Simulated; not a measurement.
**Cs₃ZnH₅ (I4/mcm) by several functionals**

All numbers come from an electronic-structure code. (Simulation; no magnetic order is allowed.)

Cs₃ZnH₅ (I4/mcm) from a database of computed structures, relaxed with r2SCAN. Space group I4/mcm (No. 140), tetragonal; conventional cell a = 8.244 Å, c = 12.221 Å, 23.07 Å³ an atom. Around Cs lie 8 H at 3.03–3.23 Å; around Cs lie 10 H at 3.06–3.45 Å; around Zn lie 4 H at 1.66 Å; around H lie 1 Zn at 1.66 Å and 5 Cs at 3.19–3.45 Å; around H lie 6 Cs at 3.03–3.06 Å.

```cif
data_structure
_symmetry_space_group_name_H-M 'P 1'
_symmetry_Int_Tables_number 1
_cell_length_a 8.4451
_cell_length_b 8.4451
_cell_length_c 8.4451
_cell_angle_alpha 121.570
_cell_angle_beta 121.570
_cell_angle_gamma 87.301
_cell_volume 415.29
loop_
_atom_site_label
_atom_site_type_symbol
_atom_site_fract_x
_atom_site_fract_y
_atom_site_fract_z
_atom_site_occupancy
Cs1 Cs 0.17808 0.67808 0.85616 1
Cs2 Cs 0.82192 0.32192 0.14384 1
Cs3 Cs 0.67808 0.82192 0.50000 1
Cs4 Cs 0.32192 0.17808 0.50000 1
Cs5 Cs 0.25000 0.25000 0.00000 1
Cs6 Cs 0.75000 0.75000 0.00000 1
Zn1 Zn 0.25000 0.75000 0.50000 1
Zn2 Zn 0.75000 0.25000 0.50000 1
H1 H 0.44459 0.94459 0.72992 1
H2 H 0.21467 0.71467 0.27008 1
H3 H 0.94459 0.21467 0.50000 1
H4 H 0.71467 0.44459 0.50000 1
H5 H 0.55541 0.05541 0.27008 1
H6 H 0.78533 0.28533 0.72992 1
H7 H 0.05541 0.78533 0.50000 1
H8 H 0.28533 0.55541 0.50000 1
H9 H 0.50000 0.50000 0.00000 1
H10 H 0.00000 0.00000 0.00000 1
```

Relaxed lattice by functional, symmetry kept:
```csv
functional,k mesh,a (Å),c (Å),volume (Å³/atom)
PBE,4×4×4,8.359,12.326,23.92
r2SCAN,4×4×4,8.244,12.221,23.07
```

Band edges at fixed r2SCAN geometry:

| level | k mesh | gap (eV) | kind | edges | least direct gap (eV) |
| --- | --- | --- | --- | --- | --- |
| PBE | 4×4×4 | 2.74 | indirect | Γ → S₀–Γ (0.70) | 2.76 |
| PBE+SOC | 4×4×4 | 2.74 | indirect | Γ → (-0.115, 0.115, 0.109) | 2.76 |
| r2SCAN | 4×4×4 | 3.13 | direct | Γ | 3.13 |
| HSE06 | 4×4×4 | 3.71 | indirect | Γ → (-0.115, 0.115, 0.109) | 3.71 |
| PBE0 | 4×4×4 | 4.42 | direct | Γ | 4.42 |

PBE: smearing of 0.02 eV; the others have fixed occupations.
Wave cutoffs: 420 eV, 500 eV (r2SCAN).
Points off the special ones are mesh points or PBE's searched band edges, reused at the other levels.

With HSE06 the valence top lies at Γ and the conduction bottom at k = (-0.115, 0.115, 0.109), 3.706 eV higher; the smallest vertical gap, at Γ, is 3.707 eV. Least and direct gap differ so little that the kind isn't settled. Spin-orbit coupling changes the PBE gap by 0.00 eV, to 2.74 eV.

r2SCAN covers 40 % of the step from PBE to HSE06. Spin-orbit coupling moves the least or the direct gap by up to 0.01 eV, so it can be left out where a tenth of an eV counts. Direct and least gap lie within 0.04 eV at some levels, so the kind of gap isn't settled.

r2SCAN (ground state on 4×4×4): ε∞: 3.05 along x and y, 3.15 along z. Born charges, averaged over directions: Cs +1.15 to +1.19, Zn +0.86, H -1.10 to -0.81 e. The program notes that the ground state's band table doesn't vouch for all the bands that the response reads.

Only the levels marked +SOC include spin-orbit coupling.

Coordinates of k points refer to the reciprocal vectors of the primitive cell of the runs.

Time and hardware: 8 timed runs behind this (inputs of 18 atoms) took 3.6 s to 2.6 min of wall time each (median 11 s), on one NVIDIA H100 GPU, with 4 threads of AMD EPYC 7R13 (Zen 3). Among them: PBE band structure, 3.6 s; r2SCAN single point, 4.5 s; PBE relaxation, 7.2 s; r2SCAN relaxation, 9.9 s; PBE0 single point, 2.2 min; HSE06 single point, 2.6 min. Each time covers all that its run computed. The hosts were shared, and the program was a development build.
